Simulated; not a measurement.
Input and command of a calculation (plane waves; scalar-relativistic PAW potentials unless the input names others):

```yaml
crystal:
  lattice:
    - [1.9165979488, 1.1065483417, 5.0574038719]
    - [-1.9165979488, 1.1065483417, 5.0574038719]
    - [0.0, -2.2130966833, 5.0574038719]
  atoms:
    - { symbol: Ca, position: [0.0, 0.0, 0.0] }
    - { symbol: C, position: [0.5, 0.5, 0.5] }
    - { symbol: "N", position: [0.5826746723, 0.5826746723, 0.5826746723] }
    - { symbol: "N", position: [0.4173253277, 0.4173253277, 0.4173253277] }
basis:
  ecutwfc: 420
kpoints:
  mp_grid: { grid: [9, 9, 9] }
hamiltonian:
  xc: pbe
  dispersion: d3bj
  hubbard: { sites: [{ species: C, l: f, u_eff: 30.0 }] }
scf:
  occupations: { method: gaussian, width: 0.02 }
  max_iter: 100
output:
  forces: true
  eigenvalues: true
  stress: true
relax:
  adjacent_minimum: "off"
  f_tol: 0.01
  max_steps: 30
  cell: { stress_tol: 0.1, fix: [volume] }
```

```bash
dft run input.yaml --threads 1 --pin off --max-ram 2560MiB --backend cpu --events-out ev --progress --plain --runs-dir out
```

Question: Will this input run?

Answer: The program refuses it, because of a U on a shell that isn't there (hamiltonian.hubbard: not typed → {"sites": [{"species": "C", "l": "f", "u_eff": 30.0}]}). Without that key it is accepted.

Abridged log:
```
Error: inconsistent input (hamiltonian.hubbard.sites[].l, hamiltonian.hubbard.sites[].shell): the file of C doesn't list 4f, and it can't be added: PBE doesn't bind the shell 4f of the free atom, whose level lies at +1.13 eV. Type an atom or ion with it (hamiltonian.pseudopotentials.projection_atoms), take another file or name another shell
```